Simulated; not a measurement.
LuSb:

```xyz
2
Lattice="0.0000 3.0393 3.0393 3.0393 0.0000 3.0393 3.0393 3.0393 0.0000" Properties=species:S:1:pos:R:3 pbc="T T T"
Lu    0.0000    0.0000    0.0000
Sb    3.0393    3.0393    3.0393
```

The cell is a database's computed one.

Base run:

| Property | Result |
| --- | --- |
| Program | unnamed code |
| Functional | LDA |
| Potentials or basis | all-electron LAPW, scalar-relativistic |
| Cutoff | 221 eV (chosen from the basis error) |
| Basis error allowed | 0.001 eV/atom |
| k mesh | 8 × 8 × 8 |
| Occupations | fermi-dirac, width 0.05 eV |
| Spin | no spin polarisation |

Its results: pressure -4.6 GPa.

Problem. The run is repeated on the same cell with these changes: functional from LDA to PBEsol. What comes out?

Solution. Pressure -2.5 GPa.

PBEsol binds less tightly than LDA, so the same cell stands under more pressure.

Wall time of the runs with 2 atoms in the input: LDA band structure, 20 s; PBEsol band structure, 21 s. They ran on one thread of Arm Neoverse V1. Each time covers all that its run computed. The hosts were shared, so the times are rough. The program was a development build.
